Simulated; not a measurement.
# Vibrational response of MgTi2O4

The calculation used DFT PBE, scalar-relativistic, plane waves, PAW. Plane waves to 420 eV; Γ-centred k mesh 12×12×12; Fermi-Dirac smearing of 0.15 eV. No spin polarisation. Phonons by linear response, acoustic sum rule imposed.

Relaxed structure:
```yaml
crystal:
  lattice:
    - [-2.05610, 2.05610, 4.22164]
    - [2.05610, -2.05610, 4.22164]
    - [2.05610, 2.05610, -4.22164]
  atoms:
    - { symbol: Mg, position: [0.25000, 0.75000, 0.50000] }
    - { symbol: Ti, position: [0.50000, 0.50000, 0.00000] }
    - { symbol: Ti, position: [0.75000, 0.25000, 0.50000] }
    - { symbol: O, position: [0.74419, 0.74419, 0.00000] }
    - { symbol: O, position: [0.50048, 0.00048, 0.50000] }
    - { symbol: O, position: [0.25581, 0.25581, 0.00000] }
    - { symbol: O, position: [0.99952, 0.49952, 0.50000] }
```

It was relaxed at this level from a Materials Project cell. In a metal, frequencies depend on the k mesh and the smearing, soft modes most.

Question: Is this structure stable against zone-centre distortions?

Answer: Yes, at Γ: no optical mode is imaginary. Strains and other wave vectors aren't tested by this run.

Question: List the optical modes at Γ (i marks imaginary ones).

Answer:
| frequency (THz) | degeneracy |
| --- | --- |
| 4.59 | 1 |
| 6.17 | 2 |
| 9.00 | 2 |
| 9.27 | 1 |
| 10.65 | 2 |
| 12.29 | 2 |
| 13.79 | 1 |
| 14.00 | 2 |
| 14.25 | 1 |
| 14.53 | 1 |
| 15.39 | 1 |
| 15.84 | 2 |

Cost: the PBE phonon run behind this took 26 min on one thread of Intel Xeon 6975P-C (Granite Rapids), with a peak memory of 2 GiB. The command was `dft run input.yaml --threads 1 --pin off --max-ram 2560MiB --backend cpu --events-out ev --progress --plain --runs-dir out`. The host was shared with other jobs. The program was a development build.
